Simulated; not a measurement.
CuO (Tenorite):

```
Cu O
1.0
     2.34465   -1.71340    0.00000
     2.34465    1.71340    0.00000
    -0.86055    0.00000    5.05944
Cu O
2 2
Direct
  0.49680 0.00320 0.50000
  0.00320 0.49680 0.00000
  0.40560 0.57140 0.75370
  0.57140 0.40560 0.25370
```

Base run:

| Property | Result |
| --- | --- |
| Program | unnamed code |
| Functional | LDA |
| Potentials or basis | built-in PAW |
| Cutoff | 420 eV (not typed: the program's choice for these potentials) |
| k mesh | 10 × 10 × 5 |
| Occupations | fermi-dirac, width 0.05 eV |
| Spin | no spin polarisation |

Its results: band gap on the k mesh none (metal or under the smearing width); pressure -9.6 GPa; largest force 0.790 eV/Å.

Question: The run is repeated on the same cell with these changes: functional from LDA to r2SCAN; cutoff from 420 eV (not typed: the program's choice for these potentials) to 500 eV (not typed: the program's choice for these potentials). What comes out?

Answer: Band gap on the k mesh none (metal or under the smearing width); pressure -1.3 GPa; largest force 0.735 eV/Å.

Caveats: the run has no spin polarisation; semilocal functionals often make such compounds metallic where correlation or magnetic order opens a gap, which also shifts bond lengths; the PAW data sets come from PBE, with cores solved anew for the run's functional, which leaves a small shift of forces and pressure.

Wall-clock times with 4 atoms in the input: LDA band structure, 20 s on one thread of Intel Xeon at 2.3 GHz; r2SCAN band structure, 26 s on 2 threads of AMD EPYC 7R13 (Zen 3). The times give a sense of scale, and aren't a controlled comparison. The hosts were shared, and the program was a development build.
